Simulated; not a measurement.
A sound run on MnPd (P4/mmm), total moment held at 4.77 μB (DFT, PBEsol, all-electron PAW with datasets made for the crystal, scalar-relativistic):

```yaml
crystal:
  lattice:
    - [2.877, 0.0, 0.0]
    - [0.0, 2.877, 0.0]
    - [0.0, 0.0, 3.585]
  atoms:
    - { symbol: Mn, position: [0.0, 0.0, 0.0], spin: 4.31 }
    - { symbol: Pd, position: [0.5, 0.5, 0.5], spin: 0.46 }
magnetization:
  spin_polarized: true
  initial_magnetization: 4.77
  spin_locking: { lock_magnetization: hard }
kpoints:
  mp_grid: { grid: [10, 10, 8] }
scf:
  occupations: { method: fermi_dirac, width: 0.1 }
  lower_state_search: "off"
hamiltonian:
  xc: pbesol
  pseudopotentials: { kind: all_electron, datasets: crystal }
output:
  forces: true
  stress: true
  eigenvalues: false
```

It converged in 13 iterations. Site moments (μB): Mn1 4.06, Pd2 0.47. Cell moment 4.77 μB. Pressure -0.99 GPa.

The input is then changed, output keys apart:

```diff
-  occupations: { method: fermi_dirac, width: 0.1 }
+  occupations: { method: tetrahedron_uncorrected }
-  xc: pbesol
+  xc: lda
```

Q: What happens?

A: Self-consistency was reached. Free energy -168648.7654 eV against -168738.5839 eV (not comparable, since the functional, the files or the filling changed), cell moment 4.77 μB, pressure -6.29 GPa.
```
settings of this run that can trade accuracy for cost: output.eigenvalues: false. Do not mix this run's numbers with those of runs without the same settings; the input reference describes each key
hamiltonian.pseudopotentials.datasets: crystal makes datasets for this crystal and solves the spheres of its atoms anew in each pass: cutoff 260.0 eV, the density's 1040.0 eV; for an error of 0.50 meV an atom under PBE, 1.0 meV for the cell; an energy difference from a run of another recipe may be off by several times the error for the cell, under r2SCAN by more, where some 0.1 meV an atom stays a …
Engine: dft
Pseudopotentials: kind: all_electron
Pseudopotential: Mn, paw, valence charge 15, recommended cutoff 260 eV (normal), crystal/all_electron/lda/scalar/gaussian/Mn, Koelling and Harmon's equation, gaussian nucleus
Pseudopotential: Pd, paw, valence charge 18, recommended cutoff 260 eV (normal), crystal/all_electron/lda/scalar/gaussian/Pd, Koelling and Harmon's equation, gaussian nucleus
Functional definition: SPW92
  exchange = slater_x
  correlation = pw_c
davidson cushion auto → on  (no smearing: the cushion is to keep the highest requested band from converging to the state above it; pin scf.eigensolver.cushion to override)
Crystal: 2 atoms, lattice volume = 29.674 Å³
Basis set: ecut = 260 eV, 285 PW (Γ)
Bands: 23, of which v1, the nominal top of the filled ones, is band 17 counted from 1 (16 counted from 0)
Symmetry: 16 space group operations
Space group: P4/mmm (ITA 123), of the structure as read, at distance tolerance 3.1e-5 Å
Magnetic group: BNS 123.339 (UNI 999), of the structure as read, at distance tolerance 3.1e-5 Å
k-points: 105 of 800
Non-local potential: Mn, projectors of the file, l = 0: 2, l = 1: 2, l = 2: 2
Non-local potential: Pd, projectors of the file, l = 0: 2, l = 1: 2, l = 2: 2
PAW form: soft (Blöchl's): semilocal exchange-correlation on the pseudo side does not see the compensation charge
PAW one-centre angular grid: Mn, 590 points (default); XC on its mesh's 1929 points in the sphere
PAW one-centre angular grid: Pd, 590 points (default); XC on its mesh's 1877 points in the sphere
Initial density: superposition of atomic densities (chi_scale 0.1, normalization cell)
[...]
  E_local      = -2413.640197  (includes V_loc(G=0)·N_el)
  E_nonlocal   = -282.691825
  E_hartree    = 1300.816375
  E_xc         = -92.361861
  E_vxc        = -120.616376  (∫ρ·V_xc dr)
  E_paw        = -170853.664337  (= ΣΔE_a)
  E_vpaw       = -8471.536848  (= ΣTr[D̂ρ^β])
  E_ewald      = -4627.888324
  E_smearing   = -0.000654  (= −TS)
  E_closure    = 8050.562430  (closes the sum)
  Σ components = -168648.765386   (vs F -168648.765386, Δ=0.00e0)
  The terms above E_closure are by the made datasets' own strengths, without shells solved beside the bands.
--- Forces (eV/Å), atoms counted from 1 ---
  atom   1  Mn    -0.00000000     0.00000000     0.00000000
  atom   2  Pd     0.00000000     0.00000000     0.00000000
  max |Σ_I F_I| component: 3.25e-30 eV/Å
--- Stress (GPa, compression-positive) ---
       -4.267399       0.000000       0.000000
        0.000000      -4.267399       0.000000
        0.000000       0.000000     -10.335237
  P = ⅓ Tr σ = -6.2900 GPa (-62.900 kbar)
settings of this run that can trade accuracy for cost: output.eigenvalues: false. Do not mix this run's numbers with those of runs without the same settings; the input reference describes each key
```

Cost: of two timed runs behind this (inputs of 2 atoms), the shorter took 23 s of wall time and the longer 25 s, on one thread of Arm Neoverse V2. Launch command: `dft run input.yaml --threads 1 --pin off --max-ram 3072MiB --backend cpu --events-out ev --progress --plain --runs-dir out`. The hosts were shared, so the times are rough. The program was a development build.
